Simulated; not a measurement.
**Ir (fcc type): how the settings move a single-point run**

Aim: see which settings change the result for Ir (fcc type), by how much, and at what cost.

Program: an electronic-structure code. Level of theory: reference: DFT, PBE, norm-conserving pseudopotentials, the program's default files, scalar-relativistic. These are calculated values, not measurements.

## 1. The system as given

It takes space group Fm-3m (No. 225, cubic). Conventional cell: a = 2.853 Å, b = 2.853 Å, c = 2.853 Å, α = 90.00°, β = 90.00°, γ = 90.00°. Ir (site symmetry m-3m) is surrounded by 12 Ir at 2.02 Å.

Structure file:

```
CELL_PARAMETERS angstrom
0.00000 1.42627 1.42627
1.42627 0.00000 1.42627
1.42627 1.42627 0.00000
ATOMIC_POSITIONS crystal
Ir 0.00000 0.00000 0.00000
```

## 2. Baseline

File input.yaml:

```yaml
crystal:
  lattice:
    - [0.0, 1.4262725884, 1.4262725884]
    - [1.4262725884, 0.0, 1.4262725884]
    - [1.4262725884, 1.4262725884, 0.0]
  atoms:
    - { symbol: Ir, position: [0.0, 0.0, 0.0] }
kpoints:
  mp_grid: { grid: [17, 17, 17] }
scf:
  occupations: { method: fermi_dirac, width: 0.1 }
hamiltonian:
  xc: pbe
  pseudopotentials: { kind: nc }
output:
  forces: true
  stress: true
  eigenvalues: true
```

The run is started by

```
$ dft run input.yaml --threads 1 --pin off --max-ram 2048MiB --backend cpu --events-out ev --progress --plain --runs-dir out
```

## 3. Changing settings: chi_scale 0.0

input.yaml, as its differences from that of step 2:

```diff
@@ -11,2 +11,3 @@
   occupations: { method: fermi_dirac, width: 0.1 }
+  initial_density: { chi_scale: 0.0 }
 hamiltonian:
```

Before running it: what results should come out? Wanted: for each run, ending; energy change; pressure; gap; force.

**Answer**, as computed:

| run | ending | energy change | pressure (GPa) | gap (eV) | force (eV/Å) | cycles | time |
| --- | --- | --- | --- | --- | --- | --- | --- |
| reference | converged | 0 | 2707.7 | 0.00 | 0.00 | 6 | 2.8 s |
| 1: chi_scale 0.0 | converged | 0.0 meV/atom | 2707.7 | 0.00 | 0.00 | 6 | 2.8 s |

Residual by cycle in the longest SCF loop of each run; runs are numbered as in the table. The quantity is the density residual dr2, in eV.

| cycle | reference | run 1 |
| --- | --- | --- |
| 1 | 0.0875 | 0.0875 |
| 2 | 0.00632 | 0.00632 |
| 3 | 2.0e-4 | 2.0e-4 |
| 4 | 4.1e-6 | 4.1e-6 |
| 5 | 1.1e-8 | 1.1e-8 |
| 6 | 6.7e-10 | 6.7e-10 |

**Reading.** Energy and cycle count are those of the reference, so the change (start) left the result and the number of cycles as they were. The structure is not at rest: the sound run finds 2708 GPa, so these are no properties of the relaxed crystal. 

**Sources of the measured values.**

Iridium (fcc metal, Fm-3m): electronic spectra and dielectric response

Iridium is a face-centred cubic metal held together largely by a broad, partly filled 5d band that crosses the Fermi level, so its low-energy optical response joins free-carrier and interband parts. Reflectivity of a sputtered polycrystalline film on oxidised silicon at room temperature, analysed by Kramers–Kronig transformation and Drude–Lorentz fitting, gives a bound-charge dielectric constant at zero frequency of 48 ± 10 [3]. This excludes the Drude term and corresponds to the interband part of a calculated response. Because the crystal is cubic, the film gives the same optical information as a single crystal [3]. The interband absorption peaks include those at 1.0, 1.9, 3.1 and 4.2 eV; they are assigned to transitions from occupied to empty 5d bands with the help of a calculated density of states [3].

Valence-band photoemission on iridium powder places the d-band centre at −3.99 eV relative to the Fermi level [4]. The spectrum samples occupied states only, so a centre taken over the whole d band would lie higher.

The empty 5d states appear at the L₃ edge. The fitted white-line maximum of a powder at room temperature is at 11218.1 ± 0.1 eV [1], while the first derivative for a metal foil gives a threshold of 11215.8 eV [2]. The two mark different points of the edge and need not coincide.

For the metallic component of the 4f₇/₂ and 4f₅/₂ core levels, photoemission gives about 61.0 and 64.0 eV in an anodised Ir(Ni) film on glassy carbon [5], and 60.8 and 63.8 eV in a partly oxidised film grown by atomic layer deposition on NiO/Ni/ZrO₂/n-Si [6]. The spin-orbit splitting is 3.0 eV in both.

Sources

[1] "Spin-Orbit Coupling in Iridium-Based 5d Compounds Probed by X-ray Absorption Spectroscopy" (2012, arXiv:1205.6540)
[2] "Iridium Single Atoms to Nanoparticles: Nurturing the Local Synergy with Cobalt‐Oxide Supported Palladium Nanoparticles for Oxygen Reduction Reaction" (2024, doi:10.1002/advs.202404076)
[3] "Dielectric constants of Ir, Ru, Pt, and IrO2: Contributions from bound charges" (2006, arXiv:cond-mat/0607027)
[4] "Sub-10-nm-sized Au@AuxIr1−x metal-core/alloy-shell nanoparticles as highly durable catalysts for acidic water splitting" (2024, doi:10.1093/nsr/nwae056)
[5] "Oxygen Evolution Reaction at IrO2/Ir(Ni) Film Electrodes Prepared by Galvanic Replacement and Anodization: Effect of Precursor Ni Film Thickness" (2019, doi:10.3390/molecules24112095)
[6] "Atomically dispersed iridium catalysts on silicon photoanode for efficient photoelectrochemical water splitting" (2023, doi:10.1038/s41467-023-36335-0)

Two timed runs behind this took 2.8 s of wall time each, on one thread of Arm Neoverse V1. The hosts were shared, and the program was a development build.
